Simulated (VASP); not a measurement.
# Settings for TaS₂: self-consistent run

TaS₂, P1 (no. 1), 3 atoms in the cell. PBE; PAW potentials Ta_pv, S (PBE set). VASP 6.6.1. The atoms are moved at random off their ideal places.

Wanted: energy within 1 meV/atom; forces within 0.005 eV/Å; pressure within 0.1 GPa.

POSCAR:
```
TaS2
1.0
    3.3500000000      0.0000000000      0.0000000000
   -1.6750000000      2.9011851027      0.0000000000
    0.0000000000      0.0000000000      5.8600000000
Ta S
1 2
Direct
   -0.0009970000      0.0045120000      0.0004600000
    0.6642250000      0.3284860000      0.7504020000
    0.3468120000      0.6762980000      0.2520700000
```

## One numerical tag moved

| One numerical tag moved | Energy less reference (meV/atom) | Forces, largest deviation (eV/Å) | Pressure (GPa) | SCF iterations | Time (s) |
|---|---|---|---|---|---|
| default | 0.0 | 0.0000 | 8.70 | 15 | 198 |
| LASYNC = T | 0.0 | 0.0000 | 8.70 | 15 | 232 |
| LDIAG = F | 0.0 | 0.0000 | 8.70 | 14 | 212 |
| DEPER = 0.05 | 0.0 | 0.0002 | 8.70 | 14 | 216 |
| LMAXPAW = -1 | 15.0 | 0.0596 | 8.20 | 14 | 162 |
| LMAXPAW = 0 | 1.6 | 0.0054 | 8.68 | 15 | 169 |
| NDAV = 8 | 0.0 | 0.0000 | 8.70 | 15 | 189 |
| EBREAK = 1e-10 | 0.0 | 0.0000 | 8.70 | 15 | 205 |
| WEIMIN = 0.0 | 0.0 | 0.0000 | 8.70 | 15 | 233 |

Chosen: default; no other choice that stays within half of the tolerance saves 30 % of the time.

## The input

INCAR:
```
PREC = Accurate
ENCUT = 520
EDIFF = 1E-7
ISMEAR = 0
SIGMA = 0.02
LREAL = F
LASPH = T
ALGO = Normal
NELM = 100
ISIF = 2
LWAVE = F
LCHARG = F
```

KPOINTS:
```
k-points
0
Gamma
  8 8 4
```

Commands:
```
cat potpaw_PBE.64/Ta_pv/POTCAR potpaw_PBE.64/S/POTCAR > POTCAR
mpirun -np 1 vasp_std > vasp.out
```

The chosen input took VASP 6.6.1 198 s on 1 core (AMD EPYC 7R43 (Zen 3)), a shared host.

## An input that fails: LMAXPAW = -1 without LASPH

It runs to its end, but against the unchanged starting input it is off by 15.0 meV/atom in the energy, 0.0596 eV/Å in the forces, 0.50 GPa in the pressure.

Changes against the starting input:
```
- LASPH = True
+ LASPH = False
+ LMAXPAW = -1
```
